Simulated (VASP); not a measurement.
TaRu under changes of volume

One of the cells (15.245 Å³/atom); the others are scaled copies at fixed shape and fractional positions:

```
Ta Ru
1.0
     1.61951   -2.28106    0.00000
     1.61951    2.28106    0.00000
     0.00000    0.00000    4.12673
Ta Ru
1 1
Direct
  0.50000 0.50000 0.50000
  0.00000 0.00000 0.00000
```

The cell comes from a database or a generator and needn't be the stable form of this composition.

```yaml
Program: VASP 6.6.1
Functional: LDA
Potentials_or_basis: VASP PAW LDA potentials, release 64 (Ta_pv, Ru_pv)
Cutoff: 520 eV
k_mesh: 8 × 8 × 6
Occupations: fermi-dirac, width 0.05 eV
Spin: no spin polarisation
```

```csv
volume (Å³/atom),energy over the lowest point (meV/atom),pressure (GPa)
14.635,?,?
14.940,5.75,6.0
15.245,0.00,0.1
15.550,4.84,-5.2
15.855,19.22,-9.9
```

Problem. What does the run at 14.635 Å³/atom give?

Solution. Energy over the lowest point 23.29 meV/atom; pressure 12.5 GPa.

Worked out: A Birch-Murnaghan fit of order 2 (a polynomial in V^(-2/3)) to the other rows has its minimum at 15.25 Å³/atom with B0 = V·E''(V) = 277 GPa at fixed shape and positions, which overstates the stiffness. It gives 23.17 meV/atom at 14.635 Å³/atom, against the run's 23.29, and -dE/dV = 12.4 GPa, against 12.5.

Energies are extrapolated to zero smearing.

Cost: 5 timed runs behind this (LDA equation of state; inputs of 2 atoms) took 32 to 38 s of wall time each (median 34 s), on one MPI rank of Intel Xeon Platinum 8259CL (Skylake/Cascade Lake). Launch command: `mpirun -np 1 vasp_std > vasp.out`. The hosts were shared, so the times are rough.
